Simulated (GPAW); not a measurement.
## NdAs in GPAW: convergence with smearing width (eV)

Crystal: NdAs.

```
CELL_PARAMETERS angstrom
0.00000 2.97900 2.97900
2.97900 0.00000 2.97900
2.97900 2.97900 0.00000
ATOMIC_POSITIONS crystal
Nd 0.00000 0.00000 0.00000
As 0.50000 0.50000 0.50000
```

| Quantity | Value |
| --- | --- |
| Program | GPAW 26.7.0 |
| Task | convergence study |
| Functional | PBE |
| Potentials or basis | GPAW PAW data sets (gpaw-data 1.2.1) |
| Cutoff | 800 eV |
| Basis | pw |
| k mesh | 6 × 6 × 6 |
| Occupations | gaussian, width 0.5 eV |
| Spin | collinear spin, ferromagnetic start |
| Starting moments | [3.0, 0.0] μB |

These are the settings of the first run; the series varies smearing width (eV), with any setting tied to it.

Hardware: 1 thread of Arm Neoverse V2, on a shared host.

**Question.** The values tried are 0.5, 0.3, 0.2, 0.15, 0.1, 0.05, 0.025, 0.01, loosest first. From which on does the largest site moment stay within 0.02 μB of the tightest run that finished?

**Answer.** From 0.3 on.

```tsv
smearing width (eV)	energy less the tightest run, at zero smearing (meV/atom)	pressure (GPa)	largest site moment (μB)	SCF cycles	CPU time (s)	peak memory (GiB)
0.5	-135.38	2.54	3.03	13	46	0.23
0.3	-60.11	2.23	3.02	13	46	0.23
0.2	-27.98	2.00	3.01	14	49	0.23
0.15	-15.08	1.83	3.01	14	49	0.24
0.1	-5.61	1.62	3.01	15	52	0.24
0.05	-0.57	1.41	3.01	15	52	0.23
0.025	0.06	1.36	3.01	16	55	0.23
0.01	0.00	1.35	3.01	16	55	0.23
```

Against the tightest run, the energy stays within 1 meV/atom from 0.05 on; the pressure stays within 0.1 GPa from 0.05 on. Narrower smearing needs a denser k mesh, so at a fixed mesh the narrowest width isn't the most accurate. The tightest run that finished is the yardstick and may itself not be fully converged.

Caveat, for the tightest run too: one-centre terms of the f shell are cut off; the magnetic or orbital state may not be the lowest. The state reached can hang on the start; a lower one may exist.
